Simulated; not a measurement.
MoPt: the effect of functional

Crystal: MoPt.

```xyz
2
Lattice="2.8402 0.0000 0.0000 -1.4201 2.4597 0.0000 0.0000 0.0000 4.5571" Properties=species:S:1:pos:R:3 pbc="T T T"
Pt    0.0000    1.6398    2.2785
Mo    1.4201    0.8199    0.0000
```

The cell comes from a database or a generator and needn't be the stable form of this composition.

The cell isn't the ideal one: volume scaled by 1.02.

Alike in all runs:

| Property | Result |
| --- | --- |
| Program | unnamed code |
| Task | single point |
| Potentials or basis | built-in PAW |
| k mesh | 11 × 11 × 6 |
| Occupations | fermi-dirac, width 0.05 eV |
| Spin | no spin polarisation |

Problem. One run gave: pressure -11.3 GPa. Which functional did it use?
A. LDA
B. PBEsol
C. r2SCAN

Solution. C.

| functional | cutoff | pressure (GPa) |
| --- | --- | --- |
| LDA | 420 eV (not typed: the program's choice for these potentials) | -20.1 |
| PBEsol | 420 eV (not typed: the program's choice for these potentials) | -15.4 |
| r2SCAN | 500 eV (not typed: the program's choice for these potentials) | -11.3 |

Caveats: the PAW data sets come from PBE, with cores solved anew for the run's functional, which leaves a small shift of forces and pressure.

Runs at the PBE level aren't shown here.

Wall time of the runs with 2 atoms in the input: LDA single point, 2.4 s; PBEsol single point, 2.5 s; r2SCAN single point, 6 s. They ran on 2 threads of Intel Xeon at 2.7 GHz. This isn't a like-for-like benchmark. The hosts were shared with other jobs. The program was a development build.
